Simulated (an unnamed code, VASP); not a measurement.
# CoO, level by level in two programs

```
Co O
1.0
     0.00000    2.10269    2.10269
     2.10269    0.00000    2.10269
     2.10269    2.10269    0.00000
Co O
1 1
Direct
  0.00000 0.00000 0.00000
  0.50000 0.50000 0.50000
```

Change from the starting cell: volume scaled by 0.96.

Single points on this cell with VASP 6.6.1 and the unnamed code. Each row is one pair of runs. Alike in all rows: spin: collinear, ferromagnetic start; k mesh: 11 × 11 × 11; smearing: fermi-dirac, width 0.05 eV; VASP's potentials, cutoff: VASP PAW PBE potentials, release 64 (Co, O), 520 eV.

| level | unnamed code's potentials, cutoff | gap on the k mesh at the Fermi level (eV), VASP | gap on the k mesh at the Fermi level (eV), the unnamed code | pressure (GPa), VASP | pressure (GPa), the unnamed code | net moment per atom (μB), VASP | net moment per atom (μB), the unnamed code |
| --- | --- | --- | --- | --- | --- | --- | --- |
| PBE | PseudoDojo standard (PBE files) with unnamed-code NC, 1306 eV | none | none | 4.7 | 6.0 | 1.40 | 1.47 |
| PBE | unnamed-code PAW, 420 eV | none | none | 4.7 | 5.3 | 1.40 | 1.42 |
| PBEsol | unnamed-code PAW, 420 eV | none | none | -4.9 | -4.3 | 1.42 | 1.43 |

Pressure (GPa): the two programs differ by at most 1.36; net moment per atom (μB): the two programs differ by at most 0.067.

A gap of «none» marks a metal or a gap that the smearing closes.

Caveats: a cell with one magnetic atom can't hold antiferromagnetic order, which such compounds often take (some rows); semilocal functionals often make such compounds metallic where correlation or magnetic order opens a gap, which also shifts bond lengths (some rows); the PAW data sets were made with another functional, which shifts forces and pressure a little (VASP); the pressure holds a Pulay correction of +0.8 GPa for the finite cutoff (unnamed code); the PAW data sets come from PBE, with cores solved anew for the run's functional, which leaves a small shift of forces and pressure (unnamed code).

Wall times: PBE single point in the unnamed code (2 runs), 4.8 to 8.8 s each on 1 to 2 threads; PBEsol single point in the unnamed code, 7.3 s on one thread. They ran on various AMD EPYC, Arm Neoverse and Intel Xeon processors. The hosts were shared, so the times are rough. The unnamed code was a development build.
